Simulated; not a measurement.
**Relativistic treatment of CdTe**

```
Cd Te
1.0
     0.00000    3.06656    3.06656
     3.06656    0.00000    3.06656
     3.06656    3.06656    0.00000
Cd Te
1 1
Direct
  0.00000 0.00000 0.00000
  0.50000 0.50000 0.50000
```

Atom numbers follow the list: Cd1, Te2.

The cell is the one relaxed in the Materials Project (mp-2388), not relaxed further here; entries there can be hypothetical.

One fixed cell is solved with r²SCAN by full-potential LAPW under different relativistic treatments. Pressure is positive in compression.

Spin–orbit coupling is left out, though it moves levels of the heavy atoms by tenths of an eV or more.

The runs use a Γ-centred 10×10×10 k mesh, Fermi–Dirac smearing of 0.03 eV, basis error target 1 meV/atom, no spin polarisation.

```csv
setting,P (GPa)
scalar-relativistic,-1.25
non-relativistic,?
"scalar-relativistic, point nuclei",-1.25
"scalar-relativistic, inner shells corrected to Dirac",-1.24
```

Q: Fill in "P (GPa)" for the row "non-relativistic".

A: 0.65.

Cost: 4 timed runs behind this (inputs of 2 atoms) took 12 to 23 s of wall time each, on one thread (processor not recorded). The program was a development build.
